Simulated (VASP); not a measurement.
Here is a VASP 6.6.1 calculation.

INCAR

```
PREC = Accurate
ENCUT = 600
EDIFF = 1E-6
ISMEAR = -1
SIGMA = 0.05
LREAL = False
LASPH = True
NELM = 100
ALGO = Normal
ISIF = 3
LWAVE = False
LCHARG = False
GGA = RP
IVDW = 12
IBRION = 2
NSW = 40
EDIFFG = -0.01
```

Contents of KPOINTS:

```
Automatic mesh
0
Gamma
  7 7 7
```

File POSCAR:

```
In2Au
1.0
    0.0000000000      3.2510000000      3.2510000000
    3.2510000000      0.0000000000      3.2510000000
    3.2510000000      3.2510000000      0.0000000000
Au In
1 2
Direct
    0.0000000000      0.0000000000      0.0000000000
    0.7500000000      0.7500000000      0.7500000000
    0.2500000000      0.2500000000      0.2500000000
```

Potentials or basis: VASP PAW PBE potentials, release 64 (Au, In_d).

Run with:

```bash
$ cat potpaw_PBE.64/Au/POTCAR potpaw_PBE.64/In_d/POTCAR > POTCAR
$ mpirun -np 1 vasp_std > vasp.out
```

(1) Predict the space group after relaxing (to 0.05 Å).

(2) Estimate the relaxed volume.

Answers

(1) Fm-3m (No. 225).

(2) 20.19 Å³/atom.

Caveat: the PAW data sets were made with another functional, which shifts forces and pressure a little; the volume moved by -12 % from the deposited cell, more than functionals usually miss; pairwise dispersion overbinds metals, which lowers pressure and volume.

Cost: the RPBE+D3(BJ) cell relaxation behind this (3 atoms in its input) took 3.5 min (wall time) on one MPI rank of AMD EPYC 7R43 (Zen 3). The host was shared with other jobs, which can slow a run.
